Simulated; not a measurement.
# SiRu: the cost of one run

Method: DFT PBEsol, scalar-relativistic, plane waves, PAW.

### Step 1. The system as given

Symmetry: Pm-3m, No. 221, cubic system. The conventional cell has a = 2.916 Å, b = 2.916 Å, c = 2.916 Å, α = 90.00°, β = 90.00°, γ = 90.00°. Around Si (site symmetry m-3m) lie 8 Ru at 2.53 Å. Ru (site symmetry m-3m) has 8 Si at 2.53 Å as nearest neighbours.

Structure file:

```
CELL_PARAMETERS angstrom
2.91612 0.00000 0.00000
0.00000 2.91612 0.00000
0.00000 0.00000 2.91612
ATOMIC_POSITIONS crystal
Si 0.50000 0.50000 0.50000
Ru 0.00000 0.00000 0.00000
```

The structure comes from the Materials Project (structure only).

### Step 2. A distortion of lower symmetry

The change: strain xx, yy, zz, yz, xz, xy = +1.5, +1.5, +1.5, -6.0, -6.0, +6.0 %.

input.yaml reads:

```yaml
crystal:
  lattice:
    - [2.9612365094, 0.1749674442, -0.1749674442]
    - [0.1749674442, 2.9612365094, -0.1749674442]
    - [-0.1749674442, -0.1749674442, 2.9612365094]
  atoms:
    - { symbol: Si, position: [0.5, 0.5, 0.5] }
    - { symbol: Ru, position: [0.0, 0.0, 0.0] }
basis:
  ecutwfc: 420
kpoints:
  mp_grid: { grid: [12, 12, 12] }
hamiltonian:
  xc: pbesol
scf:
  occupations: { method: gaussian, width: 0.1 }
output:
  forces: true
  stress: true
  eigenvalues: true
```

Command:

```
> dft run input.yaml --threads 1 --pin off --max-ram 1331MiB --backend cpu --events-out ev --progress --plain --runs-dir out
```

**Question.** How long does this run take on 1 thread of an x86-64 CPU, shared host, and how much memory does it need?

About 9 s, with a peak of 0.36 GiB.
